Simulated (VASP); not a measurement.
Crystal: HfSi.

```
CELL_PARAMETERS angstrom
6.88900 0.00000 0.00000
0.00000 3.77200 0.00000
0.00000 0.00000 5.22300
ATOMIC_POSITIONS crystal
Hf 0.17800 0.25000 0.12400
Hf 0.32200 0.75000 0.62400
Hf 0.67800 0.25000 0.37600
Hf 0.82200 0.75000 0.87600
Si 0.04000 0.25000 0.63000
Si 0.46000 0.75000 0.13000
Si 0.54000 0.25000 0.87000
Si 0.96000 0.75000 0.37000
```

```yaml
Program: VASP 6.6.1
Task: relaxation of cell and atoms
Functional: PBE
Potentials_or_basis: VASP PAW PBE potentials, release 64 (Hf_pv, Si)
Cutoff: 600 eV
k_mesh: 7 × 12 × 9
Occupations: methfessel-paxton, width 0.1 eV
Spin: no spin polarisation
```

At the start: pressure 1.8 GPa; volume 16.97 Å³/atom.

Question: How do energy, volume and symmetry change on relaxing?

Answer: Over 10 steps the energy falls by 14.1 meV/atom and the volume is 17.15 Å³/atom (+1.1 %); space group Pnma (No. 62, to 0.05 Å).

Step by step:
| step | energy change (eV) | largest force (eV/Å) | pressure (GPa) | volume (Å³) |
| --- | --- | --- | --- | --- |
| 1 | 0.0000 | 0.8487 | 1.80 | 135.72 |
| 2 | -0.0842 | 0.1930 | -2.48 | 139.49 |
| 3 | -0.0862 | 0.2718 | -1.95 | 138.97 |
| 4 | -0.1036 | 0.1506 | 1.24 | 136.12 |
| 5 | -0.1091 | 0.1188 | 0.16 | 137.05 |
| 6 | -0.1118 | 0.0481 | 0.04 | 137.14 |
| 7 | -0.1119 | 0.0302 | 0.02 | 137.17 |
| 8 | -0.1125 | 0.0121 | -0.03 | 137.22 |
| 9 | -0.1126 | 0.0122 | -0.04 | 137.24 |
| 10 | -0.1126 | 0.0033 | 0.05 | 137.17 |

Final structure:
```xyz
8
Lattice="6.8978 0.0000 0.0000 0.0000 3.7900 0.0000 0.0000 0.0000 5.2468" Properties=species:S:1:pos:R:3 pbc="T T T"
Hf    1.2104    0.9475    0.6614
Hf    2.2385    2.8425    3.2848
Hf    4.6593    0.9475    1.9620
Hf    5.6874    2.8425    4.5854
Si    0.2987    0.9475    3.3583
Si    3.1503    2.8425    0.7349
Si    3.7476    0.9475    4.5119
Si    6.5992    2.8425    1.8885
```

Timing: the PBE cell relaxation behind this (8 atoms in its input) needed 37 min (wall time) on one MPI rank of Intel Xeon 6975P-C (Granite Rapids). The command was `mpirun -np 1 vasp_std > vasp.out`. The host was shared, so the time is rough.
